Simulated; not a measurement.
**HfOs: what a set of calculations says**

Plane-wave DFT with scalar-relativistic PAW potentials. The crystal relaxes under PBE to Pm-3m with a = 3.261 Å, 17.33 Å³/atom. No spin polarisation.

```
Hf Os
1.0
     3.26064    0.00000    0.00000
     0.00000    3.26064    0.00000
     0.00000    0.00000    3.26064
Hf Os
1 1
Cartesian
  0.0000 0.0000 0.0000
  1.6303 1.6303 1.6303
```

Each line comes from a run of its own, at the level named and at that level's relaxed cell.

- Compression. PBEsol: B0 = 240 GPa, B' = 4.1.
- Elasticity. PBEsol: B = 239, G = 125, E = 319 GPa, ν = 0.28 (Hill).
- Under pressure. PBEsol: at 90 GPa the volume is 79.3 % of its rest value, relaxed within the start's symmetry (group found there: Pm-3m).

All values are for 0 K without zero-point motion.

Spin–orbit coupling is left out, which can shift energies with elements as heavy as these.

Cost: 14 of the runs behind this (inputs of 2 atoms) needed 5.7 s to 2.7 min of wall time each (median 19 s), on one thread of various Arm Neoverse and Intel Xeon processors. The hosts were shared with other jobs. The program was a development build.
